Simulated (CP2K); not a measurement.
**BiO under changes of volume**

One of the cells (21.630 Å³/atom); the others are scaled copies at fixed shape and fractional positions:

```xyz
2
Lattice="3.8835 0.0000 0.0000 1.8237 3.4287 0.0000 1.8237 1.0956 3.2489" Properties=species:S:1:pos:R:3 pbc="T T T"
Bi    0.0548    0.0329    0.0236
O     2.0163    1.2113    0.8698
```

The cell comes from a database or a generator and needn't be the stable form of this composition.

```yaml
Program: CP2K 2026.2
Functional: PBE
Potentials_or_basis: POTENTIAL_UZH Bi GTH-PBE-q5, O GTH-PBE-q6; TZVP-MOLOPT-PBE-GTH basis
Density_cutoff: 8163 eV
k_mesh: 8 × 8 × 8
Occupations: fermi-dirac, width 0.05 eV
Spin: no spin polarisation
```

| volume (Å³/atom) | energy over the lowest point (meV/atom) | pressure (GPa) | largest force (eV/Å) |
| --- | --- | --- | --- |
| 20.332 | ? | ? | ? |
| 20.765 | 23.41 | 5.7 | 0.004 |
| 21.197 | 10.64 | 3.7 | 0.014 |
| 21.630 | 3.01 | 1.9 | 0.023 |
| 22.063 | 0.00 | 0.3 | 0.032 |
| 22.495 | 1.13 | -1.1 | 0.041 |
| 22.928 | 5.98 | -2.4 | 0.049 |

Task: What does the run at 20.332 Å³/atom give?

Result: Energy over the lowest point 41.91 meV/atom; pressure 8.0 GPa; largest force 0.013 eV/Å.

Worked out: A Birch-Murnaghan fit of order 3 (a polynomial in V^(-2/3)) to the other rows has its minimum at 22.15 Å³/atom with B0 = V·E''(V) = 77 GPa and B' = 4.6 at fixed shape and positions, which overstates the stiffness. It gives 41.97 meV/atom at 20.332 Å³/atom, against the run's 41.91, and -dE/dV = 8.0 GPa, against 8.0.

Energies are extrapolated to zero smearing.

Caveats: the basis of atomic orbitals isn't converged, which shifts pressures, moduli and gaps; an odd number of electrons without spin polarisation forces a metal; a magnetic or distorted state may lie lower.

Cost: 7 timed runs behind this (PBE single point; inputs of 2 atoms) took 38 to 87 s of wall time each (median 43 s), on one thread of AMD EPYC 7R43 (Zen 3). Launch command: `OMP_NUM_THREADS=1 cp2k.psmp -i bio_eos.inp -o bio_eos.out`. The hosts were shared with other jobs.
